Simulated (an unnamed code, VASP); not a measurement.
# Au in VASP and in the unnamed code

INCAR

```
  ALGO = Normal
  EDIFF = 1E-6
  EDIFFG = -0.01
  ENCUT = 600
  GGA = PE
  IBRION = 2
  ISIF = 3
  ISMEAR = -1
  LASPH = T
  LCHARG = F
  LREAL = F
  LWAVE = F
  NELM = 80
  NSW = 80
  PREC = Accurate
  SIGMA = 0.1
```

KPOINTS

```
k-points
0
Gamma
  7 7 7
```

Contents of POSCAR:

```
Au
1.0
    0.0000000000      2.0350000000      2.0350000000
    2.0350000000      0.0000000000      2.0350000000
    2.0350000000      2.0350000000      0.0000000000
Au
1
Direct
    0.0000000000      0.0000000000      0.0000000000
```

Input for the unnamed code:

```yaml
crystal:
  lattice:
    - [0.0, 2.035, 2.035]
    - [2.035, 0.0, 2.035]
    - [2.035, 2.035, 0.0]
  atoms:
    - { symbol: Au, position: [0.0, 0.0, 0.0] }
basis:
  ecutwfc: 489.804952427784
  xc_grid: 1
kpoints:
  mp_grid:
    grid: [7, 7, 7]
    shift: [0.0, 0.0, 0.0]
hamiltonian:
  xc: pbe
  dispersion: none
scf:
  mixing:
    algorithm: broyden
    preconditioner: kerker_dos
  occupations:
    method: fermi_dirac
relax:
  f_tol: 0.01
  cell: {}
```

Alike in both runs: task relaxation of cell and atoms; functional PBE; k mesh 7 × 7 × 7; no spin polarisation.

|  | VASP | unnamed code |
| --- | --- | --- |
| version | VASP 6.6.1 | unnamed code |
| potentials or method | VASP PAW PBE potentials, release 64 (Au) | plane waves, PAW |
| plane-wave cutoff (eV) | 600 | 490 |
| occupations | fermi-dirac, width 0.1 eV | fermi-dirac |
| valence electrons in the cell | 11 | 19 |

```tsv
	VASP	unnamed code	unnamed code less VASP
relaxed volume (Å³/atom)	17.91	17.93	+0.021
relaxed cell length with the largest relative difference (Å)	2.937	2.938	+0.0012
energy change over the relaxation (meV/atom)	-32	-33	-1.4
```

The two sets of potentials don't hold the same shells in valence.

Caveats: the k mesh is coarse (spacing up to 0.38 Å⁻¹), so the values aren't converged. Zero-point motion and thermal expansion aren't in these numbers. Spin-orbit coupling is left out, which matters for the levels of Au.
